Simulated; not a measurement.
The system is LiCu2P2.

```
CELL_PARAMETERS angstrom
-1.94350 1.94350 4.77500
1.94350 -1.94350 4.77500
1.94350 1.94350 -4.77500
ATOMIC_POSITIONS crystal
Cu 0.25000 0.75000 0.50000
Cu 0.75000 0.25000 0.50000
P 0.61200 0.61200 0.00000
P 0.38800 0.38800 0.00000
Li 0.00000 0.00000 0.00000
```

```yaml
Program: an electronic-structure code
Task: single point
Functional: PBE
Potentials_or_basis: built-in PAW
Cutoff: "420 eV (not typed: the program's choice for these potentials)"
k_mesh: 10 × 10 × 10
Occupations: fermi-dirac, width 0.05 eV
Spin: no spin polarisation
```

On this cell: pressure 0.2 GPa; largest force 0.269 eV/Å; band gap on the k mesh none (metal or under the smearing width).

The same run follows on a disturbed copy (atoms moved at random, drawn with an rms of 0.05 Å):

```
CELL_PARAMETERS angstrom
-1.94350 1.94350 4.77500
1.94350 -1.94350 4.77500
1.94350 1.94350 -4.77500
ATOMIC_POSITIONS crystal
Cu 0.25163 0.75702 0.50624
Cu 0.73693 0.24678 0.48758
P 0.61165 0.60791 0.99479
P 0.37716 0.39332 0.99232
Li 0.00042 0.99832 0.00441
```

Q: What does the disturbed cell give?

A: The energy (extrapolated to zero smearing) moves by +1.3 meV/atom; pressure 0.2 GPa; largest force 0.421 eV/Å; band gap on the k mesh none (metal or under the smearing width).

Forces in eV/Å, atoms in the order of the input:
```
Cu  -0.042 -0.050 -0.005
Cu  -0.041  0.013  0.084
P    0.092 -0.008  0.320
P   -0.007  0.065 -0.416
Li  -0.003 -0.020  0.016
```

Stress tensor (GPa, compression positive):
```
 0.23  0.05 -0.12
 0.05 -0.17  0.03
-0.12  0.03  0.67
```

Timing: of two timed runs behind this (PBE single point; inputs of 5 atoms), the shorter took 8.6 s of wall time and the longer 55 s, on 2 threads of Intel Xeon at 2.7 GHz. Launch command: `dft run input.yaml --threads 2 --pin off --max-ram 5120MiB --backend cpu --events-out ev --progress --plain --runs-dir out`. The hosts were shared, and the program was a development build.
